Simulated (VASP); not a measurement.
# As in VASP: settings compared, part 2 of 2

VASP 6.6.1.

### Step 3. Relaxation of cell and atoms, LDA

This run uses another cell than the first one, of 103.22 Å³/atom, 0.875 times its volume.

The input, INCAR:

```
PREC = Accurate
ENCUT = 600
EDIFF = 1E-7
ISMEAR = 0
SIGMA = 0.03
LREAL = False
LASPH = True
NELM = 80
ALGO = Normal
ISIF = 3
LWAVE = False
LCHARG = False
IBRION = 2
NSW = 90
EDIFFG = -0.005
LATTICE_CONSTRAINTS = .TRUE. .TRUE. .FALSE.
```

The input, KPOINTS:

```
Automatic mesh
0
Gamma
  9 9 1
```

The input, POSCAR:

```
As                                      
1.0
    3.5188999432     -0.0000000000      0.0000000000
   -1.7594499716      3.0474567446      0.0000000000
    0.0000000000      0.0000000000     19.2510060700
  As            
     2
Direct
     0.3333333300000021    0.6666666699999979    0.4639249428142925
     0.6666666699999979    0.3333333300000021    0.5360750571857075
```

Potentials or basis: VASP PAW LDA potentials, release 64 (As).

The run is started by

```console
$ cat potpaw_LDA.64/As/POTCAR > POTCAR
$ mpirun -np 1 vasp_std > vasp.out
```

Run time: 36 s. Hardware: 1 thread of AMD EPYC 9R14 (Zen 4), shared host; peak memory 0.22 GiB.

It converged, with:

| Property | Result |
| --- | --- |
| Free energy | -10.4586 eV |
| Band gap on the k mesh | 1.41 eV, indirect (least direct gap 2.08 eV) |

Final structure:
```cif
data_structure
_symmetry_space_group_name_H-M 'P 1'
_symmetry_Int_Tables_number 1
_cell_length_a 3.5189
_cell_length_b 3.5189
_cell_length_c 19.2510
_cell_angle_alpha 90.000
_cell_angle_beta 90.000
_cell_angle_gamma 120.000
_cell_volume 206.44
loop_
_atom_site_label
_atom_site_type_symbol
_atom_site_fract_x
_atom_site_fract_y
_atom_site_fract_z
_atom_site_occupancy
As1 As 0.33333 0.66667 0.46392 1
As2 As 0.66667 0.33333 0.53607 1
```

Levels at points of the mesh, in eV from the valence-band top:
```tsv
k point	band 2	band 3	band 4	band 5	band 6	band 7	band 8	band 9
(0.00, 0.00, 0.00)	-7.43	-0.86	0.00	0.00	2.08	3.56	3.56	4.87
```

Caveat: the relaxation stopped at its first step, so nothing moved.

### Step 4. Relaxation of cell and atoms, PBE

The input, INCAR:

```
PREC     = Accurate       # precision mode
ENCUT    = 600            # plane-wave cutoff, eV
EDIFF    = 1E-6           # SCF threshold, eV
ISMEAR   = 0              # smearing method
SIGMA    = 0.03           # smearing width, eV
LREAL    = F              # projectors in reciprocal space
LASPH    = T              # aspherical terms in the spheres
NELM     = 80             # most SCF steps
ALGO     = Normal         # electronic algorithm
ISIF     = 3              # what is computed and relaxed
LWAVE    = F              # write WAVECAR
LCHARG   = F              # write CHGCAR
GGA      = PE             # functional
IBRION   = 2              # ionic algorithm
NSW      = 90             # ionic steps
EDIFFG   = -0.01          # ionic threshold
LATTICE_CONSTRAINTS= .TRUE. .TRUE. .FALSE.
```

The input, KPOINTS:

```
regular mesh
0
Gamma
  9 9 1
```

The input, POSCAR:

```
As
1.0
    3.7615938000      0.0000000000      0.0000000000
   -1.8807969000      3.2576357900      0.0000000000
    0.0000000000      0.0000000000     19.2510060700
As
2
Direct
    0.3333333300      0.6666666700      0.4675080300
    0.6666666700      0.3333333300      0.5324919700
```

Potentials or basis: VASP PAW PBE potentials, release 64 (As).

The run is started by

```console
$ cat potpaw_PBE.64/As/POTCAR > POTCAR
$ mpirun -np 1 vasp_std > vasp.out
```

Wall time 2.6 min (1 thread of AMD EPYC 7R13 (Zen 3), shared host); peak memory 0.36 GiB.

Results (log left out):

```
Free energy                            : -9.3315 eV
Relaxed volume                         : 108.53 Å³/atom
Relaxed cell                           : a = 3.608 Å, b = 3.608 Å, c = 19.251 Å, α = 90.00°, β = 90.00°, γ = 120.00°
Space group after relaxing (to 0.05 Å) : P-3m1 (No. 164)
Energy gained by relaxing              : 68.2 meV/atom
Ionic steps                            : 5
Largest force after relaxing           : 0.005 eV/Å
Band gap on the k mesh                 : 1.62 eV, indirect (least direct gap 1.93 eV)
```

Forces in eV/Å, atoms in the order of the input:
```
As   0.000  0.000  0.005
As   0.000  0.000 -0.005
```

The path:
```tsv
step	energy change (eV)	largest force (eV/Å)	pressure (GPa)	volume (Å³)
1	0.0000	1.2571	-0.08	235.90
2	-0.1227	0.0852	-0.30	224.95
3	-0.1286	0.2200	-0.36	222.22
4	-0.1342	0.1124	0.20	214.45
5	-0.1363	0.0054	0.00	217.05
```

Final structure:
```xyz
2
Lattice="3.6082 0.0000 0.0000 -1.8041 3.1248 0.0000 0.0000 0.0000 19.2510" Properties=species:S:1:pos:R:3 pbc="T T T"
As    0.0000    2.0832    8.9270
As    1.8041    1.0416   10.3240
```

Levels at points of the mesh, in eV from the valence-band top:
```tsv
k point	band 1	band 2	band 3	band 4	band 5	band 6	band 7	band 8	band 9
(0.00, 0.00, 0.00)	-13.45	-7.17	-0.54	0.00	0.00	1.93	3.49	3.49	4.86
```

### Step 5. Relaxation of cell and atoms, PBE

This run uses another cell than the first one, of 108.53 Å³/atom, 0.920 times its volume.

Changes to INCAR since step 4:

```diff
@@ -2,3 +2,3 @@
 ENCUT    = 600            # plane-wave cutoff, eV
-EDIFF    = 1E-6           # SCF threshold, eV
+EDIFF    = 1E-7           # SCF threshold, eV
 ISMEAR   = 0              # smearing method
@@ -15,3 +15,3 @@
 NSW      = 90             # ionic steps
-EDIFFG   = -0.01          # ionic threshold
+EDIFFG   = -0.005         # ionic threshold
 LATTICE_CONSTRAINTS= .TRUE. .TRUE. .FALSE.
```

KPOINTS is that of step 4.

The input, POSCAR:

```
As                                      
1.0
    3.6082054815      0.0000000000      0.0000000000
   -1.8041027408      3.1247976095      0.0000000000
    0.0000000000      0.0000000000     19.2510060700
  As            
     2
Direct
     0.3333333300000021    0.6666666699999979    0.4637157389206591
     0.6666666699999979    0.3333333300000021    0.5362842610793407
```

The run is started by

```console
$ cat potpaw_PBE.64/As/POTCAR > POTCAR
$ mpirun -np 1 vasp_std > vasp.out
```

It took 53 s on 1 thread of AMD EPYC 7R13 (Zen 3), shared host; peak memory 0.33 GiB.

It converged, with:

* Free energy: -9.3314 eV
* Relaxed volume: 108.55 Å³/atom
* Relaxed cell: a = 3.609 Å, b = 3.609 Å, c = 19.251 Å, α = 90.00°, β = 90.00°, γ = 120.00°
* Space group after relaxing (to 0.05 Å): P-3m1 (No. 164)
* Energy gained by relaxing: 0.0 meV/atom
* Ionic steps: 2
* Band gap on the k mesh: 1.62 eV, indirect (least direct gap 1.93 eV)

Final structure:
```yaml
crystal:
  lattice:
    - [3.60852, 0.00000, 0.00000]
    - [-1.80426, 3.12507, 0.00000]
    - [0.00000, 0.00000, 19.25101]
  atoms:
    - { symbol: As, position: [0.33333, 0.66667, 0.46373] }
    - { symbol: As, position: [0.66667, 0.33333, 0.53627] }
```

Levels at points of the mesh, in eV from the valence-band top:
```
           k point  band 1  band 2  band 3  band 4  band 5  band 6  band 7  band 8  band 9
(0.00, 0.00, 0.00)  -13.45   -7.16   -0.54    0.00    0.00    1.93    3.49    3.49    4.87
```

Expect the measured gap to be larger: semilocal functionals such as PBE lack the derivative discontinuity.

### Step 6. Relaxation of cell and atoms, PBE+D3(BJ)

Changes to INCAR since step 5:

```diff
@@ -2,3 +2,3 @@
 ENCUT    = 600            # plane-wave cutoff, eV
-EDIFF    = 1E-7           # SCF threshold, eV
+EDIFF    = 1E-6           # SCF threshold, eV
 ISMEAR   = 0              # smearing method
@@ -13,5 +13,6 @@
 GGA      = PE             # functional
+IVDW     = 12             # dispersion correction
 IBRION   = 2              # ionic algorithm
 NSW      = 90             # ionic steps
-EDIFFG   = -0.005         # ionic threshold
+EDIFFG   = -0.01          # ionic threshold
 LATTICE_CONSTRAINTS= .TRUE. .TRUE. .FALSE.
```

The input, KPOINTS:

```
Automatic mesh
0
Gamma
  9 9 1
```

The input, POSCAR:

```
As
1.0
    3.7615938000      0.0000000000      0.0000000000
   -1.8807969000      3.2576357900      0.0000000000
    0.0000000000      0.0000000000     19.2510060700
As
2
Direct
    0.3333333300      0.6666666700      0.4675080300
    0.6666666700      0.3333333300      0.5324919700
```

Potentials or basis: VASP PAW PBE potentials, release 64 (As).

The run is started by

```console
$ cat potpaw_PBE.64/As/POTCAR > POTCAR
$ mpirun -np 1 vasp_std > vasp.out
```

It took 1.8 min on 1 thread of AMD EPYC 9R45 (Zen 5), shared host; peak memory 0.37 GiB.

Results (log left out):

| Quantity | Value |
| --- | --- |
| Free energy | -9.7507 eV |
| Relaxed volume | 106.44 Å³/atom |
| Relaxed cell | a = 3.573 Å, b = 3.573 Å, c = 19.251 Å, α = 90.00°, β = 90.00°, γ = 120.00° |
| Space group after relaxing (to 0.05 Å) | P-3m1 (No. 164) |
| Energy gained by relaxing | 86.0 meV/atom |
| Ionic steps | 8 |
| Band gap on the k mesh | 1.53 eV, indirect (least direct gap 2.02 eV) |
| Dispersion energy per atom | -0.212 eV |

The path:
```
step  energy change (eV)  largest force (eV/Å)  pressure (GPa)  volume (Å³)
   1              0.0000                1.2356           -0.28       235.90
   2             -0.1577                0.2145           -0.23       220.36
   3             -0.1699                0.1478           -0.21       215.30
   4             -0.1700                0.1768           -0.20       214.90
   5             -0.1708                0.1115            0.16       211.19
   6             -0.1721                0.0148            0.00       212.78
   7             -0.1721                0.0114            0.00       212.74
   8             -0.1721                0.0011            0.00       212.87
```

Final structure:
```yaml
crystal:
  lattice:
    - [3.57328, 0.00000, 0.00000]
    - [-1.78664, 3.09455, 0.00000]
    - [0.00000, 0.00000, 19.25101]
  atoms:
    - { symbol: As, position: [0.33333, 0.66667, 0.46353] }
    - { symbol: As, position: [0.66667, 0.33333, 0.53647] }
```

Levels at points of the mesh, in eV from the valence-band top:
| k point | band 2 | band 3 | band 4 | band 5 | band 6 | band 7 | band 8 | band 9 |
| --- | --- | --- | --- | --- | --- | --- | --- | --- |
| (0.00, 0.00, 0.00) | -7.32 | -0.73 | 0.00 | 0.00 | 2.02 | 3.50 | 3.50 | 4.75 |

### Step 7. The runs side by side

```tsv
level	potentials or basis	gap on the mesh (eV)	relaxed volume (Å³/atom)
LDA	VASP PAW LDA potentials, release 64 (As)	1.41	-
PBE	VASP PAW PBE potentials, release 64 (As)	1.62	108.55
PBE+D3(BJ)	VASP PAW PBE potentials, release 64 (As)	1.53	106.44
```

Alike in all rows: task relaxation of cell and atoms; no spin polarisation; cell relaxed; k mesh 9 × 9 × 1; cutoff (eV) 600; smearing gaussian 0.03 eV.

Caveats: the relaxation stopped at its first step, so nothing moved (some runs).

Total energies depend on the potentials used, so only differences within one code and one set of settings carry meaning.
